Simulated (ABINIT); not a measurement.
Crystal: ZrGeSe.

```
Zr Se Ge
1.0
     3.69000    0.00000    0.00000
     0.00000    3.69000    0.00000
     0.00000    0.00000    8.24000
Zr Se Ge
2 2 2
Direct
  0.50000 0.00000 0.73200
  0.00000 0.50000 0.26800
  0.50000 0.00000 0.38200
  0.00000 0.50000 0.61800
  0.50000 0.50000 0.00000
  0.00000 0.00000 0.00000
```

| Property | Result |
| --- | --- |
| Program | ABINIT 10.8.3 (patched build) |
| Task | single point |
| Functional | PBE |
| Potentials or basis | JTH PAW PBE v2.0 |
| Cutoff | 599 eV |
| k mesh | 7 × 7 × 4 |
| Occupations | fermi-dirac, width 0.05 eV |
| Spin | no spin polarisation |

On this cell: pressure 4.1 GPa; largest force 0.450 eV/Å; band gap on the k mesh none (metal or under the smearing width).

The same run follows on a disturbed copy (atoms moved at random, drawn with an rms of 0.05 Å):

```
Zr Se Ge
1.0
     3.69000    0.00000    0.00000
     0.00000    3.69000    0.00000
     0.00000    0.00000    8.24000
Zr Se Ge
2 2 2
Direct
  0.50767 0.00408 0.73109
  0.99086 0.48894 0.26524
  0.50095 0.00030 0.37548
  0.99831 0.50547 0.62299
  0.49574 0.49863 0.99875
  0.00486 0.00180 0.99296
```

What does the disturbed cell give?

The energy (extrapolated to zero smearing) moves by +6.3 meV/atom; pressure 4.4 GPa; largest force 0.708 eV/Å; band gap on the k mesh none (metal or under the smearing width).

Forces on the atoms (eV/Å):
```
Zr  -0.255 -0.033  0.338
Zr   0.283  0.382 -0.525
Se  -0.235 -0.221  0.298
Se   0.223 -0.078 -0.472
Ge   0.088  0.107  0.019
Ge  -0.104 -0.156  0.342
```

Stress tensor (GPa, compression positive):
```
 5.13  0.07 -0.01
 0.07  4.68  0.21
-0.01  0.21  3.53
```

Of two timed runs behind this (PBE single point; inputs of 6 atoms), the shorter took 5.8 min of wall time and the longer 40 min, on one thread of Arm Neoverse N1. Launch command: `abinit run.abi > log 2>&1`. The hosts were shared with other jobs, which can slow a run.
